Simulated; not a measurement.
Crystal: MnRh.

```
CELL_PARAMETERS angstrom
2.77893 0.00000 0.00000
0.00000 2.77893 0.00000
0.00000 0.00000 3.56000
ATOMIC_POSITIONS crystal
Rh 0.50000 0.50000 0.50000
Mn 0.00000 0.00000 0.00000
```

```yaml
Program: an electronic-structure code
Task: single point
Functional: PBE
Potentials_or_basis: built-in PAW
Cutoff: "420 eV (not typed: the program's choice for these potentials)"
k_mesh: 10 × 10 × 8
Occupations: fermi-dirac, width 0.05 eV
Spin: collinear spin, ferromagnetic start
Starting_moments: "[0.6, 4.0] μB"
```

On this cell: pressure 0.1 GPa; largest force under 0.003 eV/Å; net moment 3.34 μB per cell; site moments Rh +0.07; Mn +3.20 μB; band gap on the k mesh none (metal or under the smearing width).

The same run follows on a disturbed copy (atoms moved at random, drawn with an rms of 0.05 Å):

```
CELL_PARAMETERS angstrom
2.77893 0.00000 0.00000
0.00000 2.77893 0.00000
0.00000 0.00000 3.56000
ATOMIC_POSITIONS crystal
Rh 0.49701 0.51229 0.50088
Mn 0.98993 0.00367 0.00059
```

Task: What does the disturbed cell give?

Result: The energy (extrapolated to zero smearing) moves by +1.1 meV/atom; pressure 0.1 GPa; largest force 0.137 eV/Å; net moment 3.34 μB per cell; site moments Rh +0.07; Mn +3.19 μB; band gap on the k mesh none (metal or under the smearing width).

Forces on the atoms (eV/Å):
```
Rh  -0.087 -0.106 -0.007
Mn   0.087  0.106  0.007
```

Stress tensor (GPa, compression positive):
```
 2.30  0.02  0.00
 0.02  2.30  0.00
 0.00  0.00 -4.22
```

Of two timed runs behind this (PBE single point; inputs of 2 atoms), the shorter took 4.5 s of wall time and the longer 35 s, on 2 threads of Arm Neoverse V2. Launch command: `dft run input.yaml --threads 2 --pin off --max-ram 5120MiB --backend cpu --events-out ev --progress --plain --runs-dir out`. The hosts were shared, and the program was a development build.
